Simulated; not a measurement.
## SnTe and its denser forms

All numbers below come from an electronic-structure code, DFT PBE, scalar-relativistic, plane waves, PAW. All cells share a 420 eV cutoff and Γ-centred k meshes spaced at most about 0.3 Å⁻¹ (about 0.25 or finer for metals, 2π included). No spin polarisation.

All energies are static (0 K, no zero-point motion). All cells are relaxed at this level.

| form | space group | conventional cell | V (Å³/atom) | E over A (meV/atom) |
| --- | --- | --- | --- | --- |
| A | Fm-3m (No. 225) | a = 6.410 Å | 32.92 | 0 |
| B | Pm-3m (No. 221) | a = 3.887 Å | 29.37 | 241 |
| C | P6/mmm (No. 191) | a = 3.320 Å, c = 6.407 Å | 30.58 | 358 |
| D | Fd-3m (No. 227) | a = 7.713 Å | 28.68 | 429 |

Question: Estimate the pressure at which each denser form shown overtakes A in enthalpy, neglecting compression, and say which comes first.

Answer: With H = E + PV and fixed volumes, the enthalpies cross at P = ΔE/(V_A − V) for a denser form of volume V). For B: 0.241 eV / 3.55 Å³ = 0.0679 eV/Å³ = 11 GPa. For C: 0.358 eV / 2.34 Å³ = 0.1530 eV/Å³ = 25 GPa. For D: 0.429 eV / 4.24 Å³ = 0.1012 eV/Å³ = 16 GPa. (1 eV/Å³ = 160.2 GPa.) B comes first. From B the next step is to D, at (0.429 − 0.241) eV / 0.69 Å³, about 44 GPa by the same rule. The more open form is usually the softer one, so ΔV shrinks under load and the true crossing tends to lie higher; dense phases that weren't computed may step in before it.

Origin: A, reached from a cell as deposited in COD, among other starts; B, reached from a Materials Project cell, among other starts; C and D, invented. Spin–orbit coupling, which can matter for Te, is left out.
